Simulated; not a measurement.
MnCl2 (Scacchite):

```xyz
3
Lattice="1.8430 1.0641 5.8233 -1.8430 1.0641 5.8233 0.0000 -2.1281 5.8233" Properties=species:S:1:pos:R:3 pbc="T T T"
Mn    0.0000    0.0000    0.0000
Cl    0.0000    0.0000   13.1025
Cl    0.0000    0.0000    4.3675
```

Base run:

```yaml
Program: an electronic-structure code
Functional: PBE
Potentials_or_basis: built-in PAW
Cutoff: "420 eV (not typed: the program's choice for these potentials)"
k_mesh: 7 × 7 × 7
Occupations: fermi-dirac, width 0.05 eV
Spin: collinear spin, ferromagnetic start
Starting_moments: "[6.0, 0.0, 0.0] μB"
Fixed_moment: 6 μB
```

Its results: pressure 6.9 GPa; site moments Mn +4.55; Cl +0.38 μB; largest force 0.621 eV/Å.

Problem. After a change of settings the same cell gave: pressure -7.1 GPa; site moments Mn +2.86; Cl -0.02 μB; largest force 1.155 eV/Å. Which change was it?
A. fixed moment from 6 μB to 4 μB; moments at the start from [6.0, 0.0, 0.0] to [4.0, 0.0, 0.0]
B. fixed moment from 6 μB to 5 μB; moments at the start from [6.0, 0.0, 0.0] to [5.0, 0.0, 0.0]
C. fixed moment from 6 μB to 8 μB; moments at the start from [6.0, 0.0, 0.0] to [8.0, 0.0, 0.0]
D. fixed moment from 6 μB to 3 μB; moments at the start from [6.0, 0.0, 0.0] to [3.0, 0.0, 0.0]

Solution. D.

Caveats: the cell's inner coordinates are idealised or old, which leaves forces on the atoms; the total moment is fixed, so each spin has its own Fermi level; a cell with one magnetic atom can't hold antiferromagnetic order, which such compounds often take; the thresholds are loose for stress.

Cost: 7 timed runs behind this (PBE single point; inputs of 3 atoms) needed 4.6 to 7.2 s of wall time each (median 5.3 s), on 2 threads of Arm Neoverse V2. Launch command: `dft run input.yaml --threads 2 --pin off --max-ram 5632MiB --backend cpu --events-out ev --progress --plain --runs-dir out`. The hosts were shared, and the program was a development build.
